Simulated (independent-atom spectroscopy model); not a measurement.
Simulated for a thin foil from relativistic binary-encounter-Bethe cross sections with tabulated yields, Coster-Kronig feeding and branching; no absorption or detector response. Only a fixed set of main lines is modelled (Kα, Kβ; from Sc Lℓ, Lη, Lα, Lβ1-4,6,15, Lγ1-3; from Gd Mα and Mβ, which are rough), and Siegbahn partners within 80 eV are merged at their weighted mean. Lines under 0.5 % are left out. Conditions: 120 keV beam, spectrum up to 20 keV.

Problem. Every element of the compound shows at least one peak. Which elements are present, and in what ratio?

| energy (keV) | relative intensity |
| --- | --- |
| 1.792 | 3.9 |
| 1.876 | 1.4 |
| 2.042 | 100.0 |
| 2.124 | 41.3 |
| 2.171 | 0.63 |
| 2.196 | 6.6 |
| 2.219 | 1.2 |
| 2.304 | 0.51 |
| 2.503 | 0.95 |
| 2.634 | 1.8 |
| 2.806 | 0.54 |
| 2.984 | 47.7 |
| 3.151 | 18.1 |
| 3.223 | 4.4 |
| 3.348 | 4.4 |
| 3.520 | 1.7 |
| 3.747 | 0.80 |
| 15.691 | 15.0 |
| 15.775 | 28.8 |
| 17.662 | 7.2 |
| 17.969 | 1.0 |

In this model the signal per atom, relative to the largest, is 1.00 for the peak at 2.042, 0.954 for the peak at 2.984.

Solution. Zr₂Ag. Assignments: 1.792 Zr Lℓ, 1.876 Zr Lη, 2.042 Zr Lα1,2, 2.124 Zr Lβ1, 2.171 Zr Lβ6, 2.196 Zr Lβ3,4, 2.219 Zr Lβ2,15, 2.304 Zr Lγ1, 2.503 Zr Lγ2,3, 2.634 Ag Lℓ, 2.806 Ag Lη, 2.984 Ag Lα1,2, 3.151 Ag Lβ1, 3.223 Ag Lβ3,4, 3.348 Ag Lβ2,15, 3.520 Ag Lγ1, 3.747 Ag Lγ2,3, 15.691 Zr Kα2, 15.775 Zr Kα1, 17.662 Zr Kβ1,3, 17.969 Zr Kβ2. Intensity over signal per atom gives Zr 100.0/1.00 ≈ 100, Ag 47.7/0.954 ≈ 50, in the ratio 2 : 1.
